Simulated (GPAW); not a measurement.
# BaO (Fm-3m) in GPAW: further runs

The runs below take BaO through G0W0 quasiparticle levels, with AM05, PBEsol.

Everything below comes from runs of GPAW 26.7.0. Logs are shortened: lines on timing, memory, paths and dates and some standing lists are left out, and cuts for length are marked. The log counts tension as positive stress, the text compression.

## (1) The crystal as given

Symmetry: Fm-3m, No. 225, cubic system. Conventional cell: a = 5.500 Å, b = 5.500 Å, c = 5.500 Å, α = 90.00°, β = 90.00°, γ = 90.00°. Ba (site symmetry m-3m) has 6 O at 2.75 Å as nearest neighbours. Around O (site symmetry m-3m) lie 6 Ba at 2.75 Å.

## (2) G0W0 quasiparticle levels, AM05

Input file run.py:

```python
import json
import numpy as np
from ase import Atoms
from ase.dft.bandgap import bandgap
from ase.io import write
from gpaw import GPAW, PW, setup_paths
from gpaw.response.g0w0 import G0W0

setup_paths.insert(0, '.')

atoms = Atoms(['Ba', 'O'],
              cell=[[0.0, 2.75, 2.75],
                    [2.75, 0.0, 2.75],
                    [2.75, 2.75, 0.0]],
              scaled_positions=[[0.0, 0.0, 0.0],
                                [0.5, 0.5, 0.5]],
              pbc=True)

calc = GPAW(mode=PW(550),
            xc='AM05',
            kpts={'size': (4, 4, 4), 'gamma': True},
            occupations={'name': 'fermi-dirac', 'width': 0.001},
            nbands=16,
            convergence={'density': 1e-06},
            maxiter=150,
            txt='gpaw.txt')
atoms.calc = calc
energy = atoms.get_potential_energy()
calc.write('gs.gpw')
write('result.traj', atoms)
print(f'Energy: {energy:.6f} eV')
print('Fermi level:', round(calc.get_fermi_level(), 4), 'eV')
print(f'Gap: {bandgap(calc)[0]:.4f} eV, direct: {bandgap(calc, direct=True)[0]:.4f} eV')

calc.diagonalize_full_hamiltonian(nbands=98)
calc.write('full.gpw', mode='all')

ibz = calc.get_ibz_k_points()
gap, vbm, cbm = bandgap(calc, output=None)
gap, direct, _ = bandgap(calc, direct=True, output=None)
gamma = int(np.abs(ibz).sum(1).argmin())
kpts = sorted({gamma, vbm[1], cbm[1], direct[1]})
gw = G0W0(calc='full.gpw',
          filename='gw',
          ecut=100,
          ecut_extrapolation=True,
          relbands=(-2, 2),
          kpts=kpts,
          integrate_gamma='WS',
          ppa=True)
gw.calculate()
results = {mode: {key: np.asarray(r[key]).tolist() for key in ['f', 'eps', 'vxc', 'exx', 'sigma', 'Z', 'qp', 'sigma_eskn']}
           for mode, r in gw.all_results.items()}
json.dump({'kpts': ibz[kpts].tolist(), 'results': results}, open('gw.json', 'w'))
for mode, r in results.items():
    f, qp = np.array(r['f']), np.array(r['qp'])
    print(mode, 'quasiparticle energies (eV):')
    print(qp.round(3))
    print(mode, 'gap:', round(qp[f < 0.5].min() - qp[f > 0.5].max(), 4), 'eV')
```

Potentials or basis: PAW data sets generated in the run's folder for this functional, pw.

Command:

```console
$ gpaw-setup -x -f AM05 Ba O
$ OMP_NUM_THREADS=1 python run.py
```

gpaw.txt:

```text
__  _  _
 | _ |_)|_||  |
 |__||  | ||/\| - 26.7.0

Input parameters:
  mode=PW(ecut=550.0),
  convergence={'density': 1e-06},
  kpts=MonkhorstPack(size=(4, 4, 4), gamma=True),
  maxiter=150,
  nbands=16,
  occupations=Occupations(name='fermi-dirac', width=0.001),
  xc=XC(name='AM05')

Diagonalizing LCAO Hamiltonian
Converting LCAO to pw mode

                O

       Ba

Atoms  # Å, Bohr magnetons
|   | symbol |        x |        y |        z |    initial magnetic moments |
|---|--------|----------|----------|----------|-----------------------------|
| 0 |     Ba | 0.000000 | 0.000000 | 0.000000 | ( 0.0000,  0.0000,  0.0000) |
| 1 |      O | 2.750000 | 2.750000 | 2.750000 | ( 0.0000,  0.0000,  0.0000) |

Unit cell  # Å
| periodic |        x |        y |        z |  lengths |    angles |
|----------|----------|----------|----------|----------|-----------|
|      yes | 0.000000 | 2.750000 | 2.750000 | 3.889087 | 60.000000 |
|      yes | 2.750000 | 0.000000 | 2.750000 | 3.889087 | 60.000000 |
|      yes | 2.750000 | 2.750000 | 0.000000 | 3.889087 | 60.000000 |

Number of symmetries: 48
Symmetry operations  # r_c * U_cc + t_c -> r_c
|    | kind |            matrix            |
|----|------|------------------------------|
|  0 |  σ   |  1, 0, 0,  1, 0,-1,  1,-1, 0 |
|  1 |  C2  |  1, 0, 0,  1,-1, 0,  1, 0,-1 |
|  2 |  E   |  1, 0, 0,  0, 1, 0,  0, 0, 1 |
|  3 |  σ   |  1, 0, 0,  0, 0, 1,  0, 1, 0 |
|  4 |  C4  |  1, 0,-1,  1, 0, 0,  1,-1, 0 |
|  5 |  S6  |  1, 0,-1,  1,-1, 0,  1, 0, 0 |
|  6 |  σ   |  1, 0,-1,  0, 1,-1,  0, 0,-1 |
|  7 |  C3  |  1, 0,-1,  0, 0,-1,  0, 1,-1 |
|  8 |  S6  |  1,-1, 0,  1, 0, 0,  1, 0,-1 |
|  9 |  C4  |  1,-1, 0,  1, 0,-1,  1, 0, 0 |
| 10 |  C3  |  1,-1, 0,  0,-1, 1,  0,-1, 0 |
| 11 |  σ   |  1,-1, 0,  0,-1, 0,  0,-1, 1 |
| 12 |  σ   |  0, 1, 0,  1, 0, 0,  0, 0, 1 |
| 13 |  C4  |  0, 1, 0,  0, 1,-1, -1, 1, 0 |
| 14 |  C3  |  0, 1, 0,  0, 0, 1,  1, 0, 0 |
| 15 |  S6  |  0, 1, 0, -1, 1, 0,  0, 1,-1 |
| 16 |  C2  |  0, 1,-1,  1, 0,-1,  0, 0,-1 |
| 17 |  σ   |  0, 1,-1,  0, 1, 0, -1, 1, 0 |
| 18 |  S4  |  0, 1,-1,  0, 0,-1,  1, 0,-1 |
| 19 |  C4  |  0, 1,-1, -1, 1, 0,  0, 1, 0 |
| 20 |  C3  |  0, 0, 1,  1, 0, 0,  0, 1, 0 |
| 21 |  σ   |  0, 0, 1,  0, 1, 0,  1, 0, 0 |
| 22 |  S6  |  0, 0, 1,  0,-1, 1, -1, 0, 1 |
| 23 |  C4  |  0, 0, 1, -1, 0, 1,  0,-1, 1 |
| 24 |  S4  |  0, 0,-1,  1, 0,-1,  0, 1,-1 |
| 25 |  C3  |  0, 0,-1,  0, 1,-1,  1, 0,-1 |
| 26 |  C2  |  0, 0,-1,  0,-1, 0, -1, 0, 0 |
| 27 |  S6  |  0, 0,-1, -1, 0, 0,  0,-1, 0 |
| 28 |  S4  |  0,-1, 1,  1,-1, 0,  0,-1, 0 |
| 29 |  C4  |  0,-1, 1,  0, 0, 1, -1, 0, 1 |
| 30 |  C2  |  0,-1, 1,  0,-1, 0,  1,-1, 0 |
| 31 |  σ   |  0,-1, 1, -1, 0, 1,  0, 0, 1 |
| 32 |  C3  |  0,-1, 0,  1,-1, 0,  0,-1, 1 |
| 33 |  S6  |  0,-1, 0,  0, 0,-1, -1, 0, 0 |
| 34 |  S4  |  0,-1, 0,  0,-1, 1,  1,-1, 0 |
| 35 |  C2  |  0,-1, 0, -1, 0, 0,  0, 0,-1 |
| 36 |  C2  | -1, 1, 0,  0, 1, 0,  0, 1,-1 |
| 37 |  S6  | -1, 1, 0,  0, 1,-1,  0, 1, 0 |
| 38 |  S4  | -1, 1, 0, -1, 0, 1, -1, 0, 0 |
| 39 |  C3  | -1, 1, 0, -1, 0, 0, -1, 0, 1 |
| 40 |  S6  | -1, 0, 1,  0, 0, 1,  0,-1, 1 |
| 41 |  C2  | -1, 0, 1,  0,-1, 1,  0, 0, 1 |
| 42 |  C3  | -1, 0, 1, -1, 1, 0, -1, 0, 0 |
| 43 |  S4  | -1, 0, 1, -1, 0, 0, -1, 1, 0 |
| 44 |  C2  | -1, 0, 0,  0, 0,-1,  0,-1, 0 |
| 45 |  i   | -1, 0, 0,  0,-1, 0,  0, 0,-1 |
| 46 |  σ   | -1, 0, 0, -1, 1, 0, -1, 0, 1 |
| 47 |  C2  | -1, 0, 0, -1, 0, 1, -1, 1, 0 |

BZ-sampling:
  Number of BZ points: 64
  Number of IBZ points: 8

  Monkhorst-Pack size: [4, 4, 4]
  Monkhorst-Pack shift: [0.125, 0.125, 0.125]

K-points  # in reciprocal-cell coordinates
|   |                                coordinates |     weight |
|---|--------------------------------------------|------------|
| 0 | (  0.00000000,   0.00000000,   0.00000000) | 0.01562500 |
| 1 | (  0.25000000,   0.25000000,   0.00000000) | 0.09375000 |
| 2 | (  0.25000000,   0.25000000,   0.25000000) | 0.12500000 |
| 3 | (  0.50000000,   0.25000000,  -0.25000000) | 0.09375000 |
| 4 | (  0.50000000,   0.25000000,   0.25000000) | 0.18750000 |
| 5 | (  0.50000000,   0.50000000,   0.00000000) | 0.04687500 |
| 6 | (  0.50000000,   0.50000000,   0.25000000) | 0.37500000 |
| 7 | (  0.50000000,   0.50000000,   0.50000000) | 0.06250000 |

Plane wave coefficients: 1243
Cutoff: 550.0 eV

Spin-components: 1 (collinear spins)
Bands:           16
Projectors:      11
Spin-degeneracy: 2
Datatype:        complex128

Parallelization:
  kpt:    1
  domain: 1
  band:   1

Density:
  Valence electrons: 16.0
  Components: 1
  Grid points: [24 24 24]
  Charge: 0.0  # |e|

Potential:
  Grid points: [24 24 24]

species:
  Ba:
    name:    Barium
    Z:       56.0
    valence: 10
    core:    46
    charge:  0.0  # [|e|]
    compensation charges:
      type: gauss
      rc: 0.37  # [Å]
      lmax: 2
    cutoffs:
      filter: 2.06  # [Å]
      core: 2.33  # [Å]
    projectors
    | kind |    occ | energy [eV] | rcut [Å] |
    |------|--------|-------------|----------|
    |   5s |  2.000 |     -33.682 |    1.164 |
    |   6s |  2.000 |      -3.183 |    1.164 |
    |   5p |  6.000 |     -18.748 |    1.164 |
    |    p |        |       0.000 |    1.164 |
    |    d |        |       0.000 |    1.164 |
    |    d |        |      27.211 |    1.164 |

    Using partial waves for Ba as LCAO basis

  O:
    name:    Oxygen
    Z:       8.0
    valence: 6
    core:    2
    charge:  0.0  # [|e|]
    compensation charges:
      type: gauss
      rc: 0.21  # [Å]
      lmax: 2
    cutoffs:
      filter: 1.17  # [Å]
      core: 0.83  # [Å]
    projectors
    | kind |    occ | energy [eV] | rcut [Å] |
    |------|--------|-------------|----------|
    |   2s |  2.000 |     -23.729 |    0.688 |
    |   2p |  4.000 |      -8.955 |    0.598 |
    |    s |        |       3.482 |    0.688 |
    |    p |        |      18.256 |    0.598 |
    |    d |        |       0.000 |    0.619 |

    Using partial waves for O as LCAO basis

Reference energy: -223144.655537  # eV

eigensolver:
  PPCG
  Converge bands: occupied
  niter=2

density mixing:
  MSR1-Mixer
  Pratt-step length: 0.05
  Maximum mixing coefficient: 0.75
  Old densities: 10
  SVD Regularization: 0.005
  Good broyden scale: 1.0
  Trust region scale: 1.0
  Backstep threshold: 4.0
  History deletion threshold: 6.0
  Fourier metric: weight=20.0, sigma=0.015

occupation numbers:
  Fermi-Dirac:
    width: 0.0010  # eV

poisson solver:
  ecut: 4400.0  # eV

xc functional:
  name: AM05 with 2 nearest neighbor stencil

convergence criteria:
- Maximum integral of absolute [dens]ity change: 1e-06 electrons / valence electron
- Maximum [total energy] change in last 3 cyles: 0.0005 eV / valence electron
- Maximum integral of absolute [eigenst]ate change: 4e-08 eV^2 / valence electron
maximum number of iterations: 150

SCF iterations
|iter     | |      energy | eigst |  dens |
|---------|-|-------------|-------|-------|
|iter:   1| |  -13.637903 | +0.24 |       |
|iter:   2| |  -13.108642 | -2.06 | -0.90 |
|iter:   3| |  -11.975506 | -1.43 | -0.96 |
|iter:   4| |  -11.941739 | -2.47 | -1.40 |
|iter:   5| |  -11.945420 | -3.11 | -1.63 |
|iter:   6| |  -11.945316c| -4.32 | -2.37 |
|iter:   7| |  -11.945619c| -4.66 | -2.78 |
|iter:   8| |  -11.945630c| -6.50 | -3.45 |
|iter:   9| |  -11.945631c| -7.23 | -4.11 |
|iter:  10| |  -11.945631c| -8.57c| -4.76 |
|iter:  11| |  -11.945631c| -8.61c| -5.42 |
|iter:  12| |  -11.945631c| -9.63c| -6.37c|

Converged in 12 steps
Energy contributions relative to reference atoms: (reference = -223144.655537)

Energy contributions:
  Kinetic:          13.946860
  Coulomb:         -11.185890
  Zero:              0.063802
  External:          0.000000
  Xc:              -14.770404
  Entropy:          -0.000000
  Spinorbit:         0.000000
  ----------------------------
  Free energy:     -11.945631
  Extrapolated:    -11.945631

dipole moment: (-33.250052, -33.250052, -33.250052)  # |e|*Ang

Fermi level: 7.897
Eigenvalues  # (at kpt = [0.000, 0.000, 0.000])
| band index |      eig [eV] | occ [0-2] |
|------------|---------------|-----------|
|          0 |       -18.575 |     2.000 |
|          1 |        -7.617 |     2.000 |
|          2 |        -3.050 |     2.000 |
|          3 |        -3.050 |     2.000 |
|          4 |        -3.050 |     2.000 |
|          5 |         6.871 |     2.000 |
[... 8 lines left out ...]
|         14 |        16.971 |     0.000 |
|         15 |        25.899 |     0.000 |

Gap: 1.899 eV
Transition (v -> c):
  (s=0, k=5, n=7, [0.50, 0.50, 0.00]) -> (s=0, k=5, n=8, [0.50, 0.50, 0.00])
No difference between direct/indirect transitions
# Writing to gs.gpw (mode='')

Matrix size: 1243x1243
# Writing to full.gpw (mode='all')
```

gw.w.txt:

```text
FrequencyGridDescriptor(from 0.000+0.000j to 0.000+27.211j eV, 2 points)
FrequencyGridDescriptor(from 0.000+0.000j to 0.000+27.211j eV, 2 points)

BZ k-points: Symmetries present (total): 48

64 k-points: 4 x 4 x 4 Monkhorst-Pack grid + [1/8,1/8,1/8]
8 k-points in the irreducible part of the Brillouin zone
[... 147 lines left out ...]
   8   0.000  10.919 -11.140  -6.739  -3.897  -0.184   0.845  11.345
   9   0.000  11.977 -11.352  -6.261  -4.281  -0.177   0.849  12.665

k-point 1 (5): (0.500, 0.500, 0.000)                GW
band       f     eps     vxc     exx   sigma  dsigma       Z      qp
                                                                   GW
   6   1.000   7.094 -19.673 -24.696   3.895  -0.318   0.759   6.238
   7   1.000   7.306 -20.082 -24.926   3.735  -0.310   0.764   6.459
   8   0.000   9.205  -9.726  -5.384  -3.897  -0.178   0.849   9.583
   9   0.000  13.375 -13.662  -8.501  -4.198  -0.178   0.849  14.192
```

Wall time 2.3 min (1 thread of Arm Neoverse V1, shared host); peak memory 0.4 GiB.

Results:

| Property | Result |
| --- | --- |
| Free energy | -11.9456 eV |
| Band gap on the k mesh, mean-field level | 1.90 eV, direct |
| Quasiparticle gap | 3.12 eV |
| Least direct quasiparticle gap | 3.12 eV |

Caveat: the k mesh is coarse (spacing up to 0.49 Å⁻¹), so the values aren't converged; the quasiparticle gap is taken among the few k points that were corrected; the long-wavelength limit can be off by a per cent or two; spin-orbit coupling is left out, which moves the levels of the heavy elements. A k mesh can miss the band edges.

## (3) G0W0 quasiparticle levels, PBEsol

run.py: that of step 2 with these lines changed.

```diff
@@ -19,3 +19,3 @@
 calc = GPAW(mode=PW(550),
-            xc='AM05',
+            xc='PBEsol',
             kpts={'size': (4, 4, 4), 'gamma': True},
```

Potentials or basis: PAW data sets generated in the run's folder for this functional, pw.

Command:

```console
$ gpaw-setup -x -f PBEsol Ba O
$ OMP_NUM_THREADS=1 python run.py
```

gpaw.txt:

```text
__  _  _
 | _ |_)|_||  |
 |__||  | ||/\| - 26.7.0

Input parameters:
  mode=PW(ecut=550.0),
  convergence={'density': 1e-06},
  kpts=MonkhorstPack(size=(4, 4, 4), gamma=True),
  maxiter=150,
  nbands=16,
  occupations=Occupations(name='fermi-dirac', width=0.001),
  xc=XC(name='PBEsol')

Diagonalizing LCAO Hamiltonian
Converting LCAO to pw mode

                O

       Ba

Atoms  # Å, Bohr magnetons
|   | symbol |        x |        y |        z |    initial magnetic moments |
|---|--------|----------|----------|----------|-----------------------------|
| 0 |     Ba | 0.000000 | 0.000000 | 0.000000 | ( 0.0000,  0.0000,  0.0000) |
| 1 |      O | 2.750000 | 2.750000 | 2.750000 | ( 0.0000,  0.0000,  0.0000) |

Unit cell  # Å
| periodic |        x |        y |        z |  lengths |    angles |
|----------|----------|----------|----------|----------|-----------|
|      yes | 0.000000 | 2.750000 | 2.750000 | 3.889087 | 60.000000 |
|      yes | 2.750000 | 0.000000 | 2.750000 | 3.889087 | 60.000000 |
|      yes | 2.750000 | 2.750000 | 0.000000 | 3.889087 | 60.000000 |

Number of symmetries: 48
Symmetry operations  # r_c * U_cc + t_c -> r_c
|    | kind |            matrix            |
|----|------|------------------------------|
|  0 |  σ   |  1, 0, 0,  1, 0,-1,  1,-1, 0 |
|  1 |  C2  |  1, 0, 0,  1,-1, 0,  1, 0,-1 |
|  2 |  E   |  1, 0, 0,  0, 1, 0,  0, 0, 1 |
|  3 |  σ   |  1, 0, 0,  0, 0, 1,  0, 1, 0 |
|  4 |  C4  |  1, 0,-1,  1, 0, 0,  1,-1, 0 |
|  5 |  S6  |  1, 0,-1,  1,-1, 0,  1, 0, 0 |
|  6 |  σ   |  1, 0,-1,  0, 1,-1,  0, 0,-1 |
[... 149 lines left out ...]
  Backstep threshold: 4.0
  History deletion threshold: 6.0
  Fourier metric: weight=20.0, sigma=0.015

occupation numbers:
  Fermi-Dirac:
    width: 0.0010  # eV

poisson solver:
  ecut: 4400.0  # eV

xc functional:
  name: PBEsol with 2 nearest neighbor stencil

convergence criteria:
- Maximum integral of absolute [dens]ity change: 1e-06 electrons / valence electron
- Maximum [total energy] change in last 3 cyles: 0.0005 eV / valence electron
- Maximum integral of absolute [eigenst]ate change: 4e-08 eV^2 / valence electron
maximum number of iterations: 150

SCF iterations
|iter     | |      energy | eigst |  dens |
|---------|-|-------------|-------|-------|
|iter:   1| |  -14.113264 | +0.24 |       |
|iter:   2| |  -13.590978 | -2.05 | -0.90 |
|iter:   3| |  -12.462316 | -1.45 | -0.97 |
|iter:   4| |  -12.421459 | -2.50 | -1.40 |
|iter:   5| |  -12.415100 | -3.24 | -1.64 |
|iter:   6| |  -12.414456c| -4.39 | -2.40 |
|iter:   7| |  -12.414557c| -4.91 | -2.82 |
|iter:   8| |  -12.414556c| -6.60 | -3.51 |
|iter:   9| |  -12.414556c| -7.46c| -4.15 |
|iter:  10| |  -12.414556c| -8.37c| -5.01 |
|iter:  11| |  -12.414556c| -9.02c| -5.45 |
|iter:  12| |  -12.414556c|-10.29c| -6.63c|

Converged in 12 steps
Energy contributions relative to reference atoms: (reference = -223224.694963)

Energy contributions:
  Kinetic:          12.837343
  Coulomb:         -10.263998
  Zero:              0.055981
  External:          0.000000
  Xc:              -15.043882
  Entropy:          -0.000000
  Spinorbit:         0.000000
  ----------------------------
  Free energy:     -12.414556
  Extrapolated:    -12.414556

dipole moment: (-33.242258, -33.242258, -33.242258)  # |e|*Ang

Fermi level: 7.848
Eigenvalues  # (at kpt = [0.000, 0.000, 0.000])
| band index |      eig [eV] | occ [0-2] |
|------------|---------------|-----------|
|          0 |       -18.601 |     2.000 |
|          1 |        -7.769 |     2.000 |
|          2 |        -3.080 |     2.000 |
|          3 |        -3.080 |     2.000 |
|          4 |        -3.080 |     2.000 |
|          5 |         6.774 |     2.000 |
[... 8 lines left out ...]
|         14 |        16.697 |     0.000 |
|         15 |        25.744 |     0.000 |

Gap: 1.810 eV
Transition (v -> c):
  (s=0, k=5, n=7, [0.50, 0.50, 0.00]) -> (s=0, k=5, n=8, [0.50, 0.50, 0.00])
No difference between direct/indirect transitions
# Writing to gs.gpw (mode='')

Matrix size: 1243x1243
# Writing to full.gpw (mode='all')
```

gw.w.txt:

```text
FrequencyGridDescriptor(from 0.000+0.000j to 0.000+27.211j eV, 2 points)
FrequencyGridDescriptor(from 0.000+0.000j to 0.000+27.211j eV, 2 points)

BZ k-points: Symmetries present (total): 48

64 k-points: 4 x 4 x 4 Monkhorst-Pack grid + [1/8,1/8,1/8]
8 k-points in the irreducible part of the Brillouin zone
[... 147 lines left out ...]
   8   0.000  10.686 -11.355  -6.760  -3.896  -0.186   0.843  11.275
   9   0.000  11.846 -11.427  -6.231  -4.294  -0.183   0.845  12.608

k-point 1 (5): (0.500, 0.500, 0.000)                GW
band       f     eps     vxc     exx   sigma  dsigma       Z      qp
                                                                   GW
   6   1.000   7.001 -19.724 -24.668   3.893  -0.321   0.757   6.206
   7   1.000   7.215 -20.132 -24.899   3.733  -0.312   0.762   6.426
   8   0.000   9.024  -9.852  -5.362  -3.903  -0.179   0.848   9.522
   9   0.000  13.236 -13.731  -8.466  -4.201  -0.194   0.837  14.127
```

Wall time 2.3 min (1 thread of Arm Neoverse V1, shared host); peak memory 0.41 GiB.

Results:

```
Free energy                              : -12.4146 eV
Band gap on the k mesh, mean-field level : 1.81 eV, direct
Quasiparticle gap                        : 3.10 eV
Least direct quasiparticle gap           : 3.10 eV
```

Caveat: the k mesh is coarse (spacing up to 0.49 Å⁻¹), so the values aren't converged; the quasiparticle gap is taken among the few k points that were corrected; the long-wavelength limit can be off by a per cent or two; spin-orbit coupling is left out, which moves the levels of the heavy elements. A k mesh can miss the band edges.
